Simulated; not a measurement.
The system is YC2.

```
CELL_PARAMETERS angstrom
-1.83855 1.83855 3.09410
1.83855 -1.83855 3.09410
1.83855 1.83855 -3.09410
ATOMIC_POSITIONS crystal
Y 0.00000 0.00000 0.00000
C 0.60490 0.60490 0.00000
C 0.39510 0.39510 0.00000
```

```yaml
Program: an electronic-structure code
Task: relaxation of cell and atoms
Functional: PBEsol
Dispersion: D3(BJ)-ATM
Potentials_or_basis: built-in PAW
Cutoff: "420 eV (not typed: the program's choice for these potentials)"
k_mesh: 10 × 10 × 10
Occupations: fermi-dirac, width 0.05 eV
Spin: no spin polarisation
```

At the start: volume 13.95 Å³/atom.

How do energy, volume and symmetry change on relaxing?

It ends after 7 steps and the volume is 13.18 Å³/atom (-5.5 %); space group I4/mmm (No. 139, to 0.05 Å).

The path:
| step | energy change (eV) | largest force (eV/Å) | volume (Å³) |
| --- | --- | --- | --- |
| 1 | 0.0000 | 0.1506 | 41.84 |
| 2 | -0.0490 | 0.0026 | 39.83 |
| 3 | -0.0502 | 0.0052 | 39.53 |
| 4 | -0.0502 | 0.0016 | 39.56 |
| 5 | -0.0475 | 0.0003 | 39.56 |
| 6 | -0.0476 | 0.0006 | 39.53 |
| 7 | -0.0475 | 0.0006 | 39.53 |

Final structure:
```
Y C
1.0
    -1.79596    1.79596    3.06405
     1.79596   -1.79596    3.06405
     1.79596    1.79596   -3.06405
Y C
1 2
Direct
  0.00000 0.00000 0.00000
  0.60595 0.60595 0.00000
  0.39405 0.39405 0.00000
```

Caveat: the plane-wave basis is chosen anew once the cell has moved, so the energies of steps on either side of that aren't comparable; pairwise dispersion overbinds metals, which lowers pressure and volume; the PAW data sets come from PBE, with cores solved anew for the run's functional, which leaves a small shift of forces and pressure.

Time and hardware: the run behind this (3 atoms in its input) needed 7.9 s of wall time on 2 threads of Intel Xeon 6975P-C (Granite Rapids), with a peak memory of 0.45 GiB. Launch command: `dft run input.yaml --threads 2 --pin off --max-ram 5632MiB --backend cpu --events-out ev --progress --plain --runs-dir out`. The host was shared, so the time is rough. The program was a development build.
